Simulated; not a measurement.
A plane-wave DFT run (scalar-relativistic PAW potentials unless the input names others): input and command.

```yaml
crystal:
  lattice:
    - [-4.27637974, 0.0, -0.01020241]
    - [0.0, -2.97471206, 0.0]
    - [-3.95083219, 2.08229844, 7.40330489]
  atoms:
    - { symbol: Zr, position: [0.0478892207, 0.9872971044, 0.3389958635] }
    - { symbol: Zr, position: [0.2521107794, 0.7127028956, 0.6610041365] }
    - { symbol: Se, position: [-0.0048636775, 0.3620753195, 0.1601075993] }
    - { symbol: Se, position: [0.3048636775, 1.3379246805, 0.8398924007] }
    - { symbol: Se, position: [0.4336921824, 0.3693603671, 0.1705148102] }
    - { symbol: Se, position: [-0.1336921824, 1.3306396329, 0.8294851898] }
    - { symbol: Se, position: [-0.1523825207, 0.6393155611, 0.5561650873] }
    - { symbol: Se, position: [0.4523825207, 1.0606844389, 0.4438349127] }
basis:
  ecutwfc: 420
kpoints:
  mp_grid: { grid: [7, 10, 4] }
hamiltonian:
  xc: pbe
  dispersion: d3bj
scf:
  occupations: { method: gaussian, width: 0.15 }
  max_iter: 80
output:
  forces: true
  eigenvalues: true
  stress: true
```

```bash
dft run input.yaml --threads 2 --pin off --max-ram 5120MiB --backend cpu --events-out ev --progress --plain --runs-dir out
```

Abridged log:
```
Basis set: ecut = 420 eV, 1827 PW (Γ), exchange–correlation on 60×40×120 points (8 copies of the dense FFT grid, shifted against one another)
Bands: 72, of which v1, the nominal top of the filled ones, is band 60 counted from 1 (59 counted from 0)
Symmetry: 2 space group operations
k-points: 142 of 280
SCF iter   1: F=—  HF=-41156.178158 eV  |F-HF|=—  |Δ(HF+E_count)|=         —  Δρ=1.84e-2  dr2=3.05e-1  ethr=1.77e-3  ⟨swp⟩=6.3  Hψ=38263  notcnv=0  defer=52
SCF iter   2: F=—  HF=-41156.141026 eV  |F-HF|=—  |Δ(HF+E_count)|=   3.71e-2  Δρ=1.06e-2  dr2=1.04e-1  ethr=2.54e-4  ⟨swp⟩=1.1  Hψ=11805  notcnv=0  defer=54
SCF iter   3: F=—  HF=-41156.116517 eV  |F-HF|=—  |Δ(HF+E_count)|=   2.45e-2  Δρ=1.82e-3  dr2=4.41e-3  ethr=8.69e-5  ⟨swp⟩=2.6  Hψ=15809  notcnv=0  defer=54
SCF iter   4: F=—  HF=-41156.114475 eV  |F-HF|=—  |Δ(HF+E_count)|=   2.04e-3  Δρ=9.51e-4  dr2=8.62e-4  ethr=3.67e-6  ⟨swp⟩=2.0  Hψ=18072  notcnv=0  defer=54
SCF iter   5: F=—  HF=-41156.114393 eV  |F-HF|=—  |Δ(HF+E_count)|=   8.17e-5  Δρ=2.26e-4  dr2=4.33e-5  ethr=7.19e-7  ⟨swp⟩=2.0  Hψ=12336  notcnv=0  defer=54
SCF iter   6: F=—  HF=-41156.114403 eV  |F-HF|=—  |Δ(HF+E_count)|=   9.60e-6  Δρ=6.49e-5  dr2=5.24e-6  ethr=3.61e-8  ⟨swp⟩=2.2  Hψ=18261  notcnv=0  defer=94
SCF iter   7: F=—  HF=-41156.114403 eV  |F-HF|=—  |Δ(HF+E_count)|=   3.07e-7  Δρ=1.78e-5  dr2=4.10e-7  ethr=4.37e-9  ⟨swp⟩=2.0  Hψ=12343  notcnv=0  defer=94
SCF iter   8: F=—  HF=-41156.114403 eV  |F-HF|=—  |Δ(HF+E_count)|=   9.31e-8  Δρ=7.54e-6  dr2=1.23e-7  ethr=8.33e-11  ⟨swp⟩=11.1  Hψ=55717  notcnv=0
SCF iter   9: F=-41156.114403 eV  HF=-41156.114403 eV  |F-HF|=1.05e-8  |Δ(HF+E_count)|=   5.63e-8  Δρ=4.33e-6  dr2=2.66e-8  ethr=8.33e-11  ⟨swp⟩=5.0  Hψ=40802  notcnv=0
SCF 1 converged in 9 iterations: F = -41156.114403 eV  dr2 = 2.66e-8
SCF converged after 9 iterations
Free energy (F): -41156.114403 eV
Harris-Foulkes:  -41156.114403 eV  (|F-HF|=1.05e-8)
Internal energy: -41156.101582 eV  (E = F + TS)
E sigma→0 (E₀):  -41156.107993 eV
Entropy (-TS):   -0.012820 eV (-1.603 meV/atom)
Fermi energy:    24.806832 eV
  E_disp       = -6.629910  (pairwise vdW)
--- Forces (eV/Å), atoms counted from 1 ---
  atom   1  Zr     0.71532222     0.65074499     1.07173583
  atom   2  Zr    -0.71532222    -0.65074499    -1.07173583
  atom   3  Se    15.50000639     0.59099244    -7.71437727
  atom   4  Se   -15.50000639    -0.59099244     7.71437727
  atom   5  Se   -16.04044905     0.29208624    -8.74549643
  atom   6  Se    16.04044905    -0.29208624     8.74549643
  atom   7  Se     0.04498038    -0.08634264     7.66268724
  atom   8  Se    -0.04498038     0.08634264    -7.66268724
--- Stress (GPa, compression-positive) ---
      273.206323       0.668888       0.205756
        0.668888     215.421674       6.682261
        0.205756       6.682261     211.630132
  P = ⅓ Tr σ = 233.4194 GPa (2334.194 kbar)
```

Q: The run was meant for a cell not far from equilibrium. Find the fault.

A: The fault is a lattice far too small (lattice vectors times 0.800). Setting it back cures it. The run converged all the same, with an energy at zero smearing 4.7 eV/atom above the reference's, pressure 233.42 GPa, largest force 18.272 eV/Å, no gap on the mesh, so convergence alone doesn't show that an input is right. A reference run of the cell with lattice vectors -5.3455 0.0000 -0.0128; 0.0000 -3.7184 0.0000; -4.9385 2.6029 9.2541 Å and the atoms in their places converged with pressure 0.69 GPa, largest force 0.600 eV/Å, no gap on the mesh.

The run took 27 s on 2 threads of AMD EPYC 7B13 (Zen 3), on a shared host, peak memory 0.95 GiB.